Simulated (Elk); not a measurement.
AgI in Elk: the effect of functional

AgI:

```
CELL_PARAMETERS angstrom
0.00000 3.23650 3.23650
3.23650 0.00000 3.23650
3.23650 3.23650 0.00000
ATOMIC_POSITIONS crystal
I 0.75000 0.75000 0.75000
Ag 0.00000 0.00000 0.00000
```

Measurements of this composition are mostly on another form, of space group No. 229.

Alike in all runs:

- Program: Elk 11.2.3 (patched build)
- Task: band structure
- Potentials or basis: APW+lo
- rgkmax: 8
- k mesh: 7 × 7 × 7
- Occupations: fermi-dirac, width 0.05 eV
- Spin: no spin polarisation

| functional | gap on the mesh (eV) |
| --- | --- |
| PBEsol | 1.19 |
| LDA | ? |
| TB-mBJ | 2.85 |

Q: What does the run with functional LDA give?

A: gap on the mesh 1.05 eV.

Caveats: spin-orbit coupling is left out, which moves the levels of the heavy elements; some core charge leaks from the spheres; this is a model potential without an energy functional, so only levels have meaning (some runs).

Wall time of the runs with 2 atoms in the input: PBEsol band structure, 15 s; LDA band structure, 15 s; TB-mBJ band structure, 90 s. They ran on 4 threads of Arm Neoverse V1. This isn't a like-for-like benchmark. The hosts were shared with other jobs, which can slow a run.
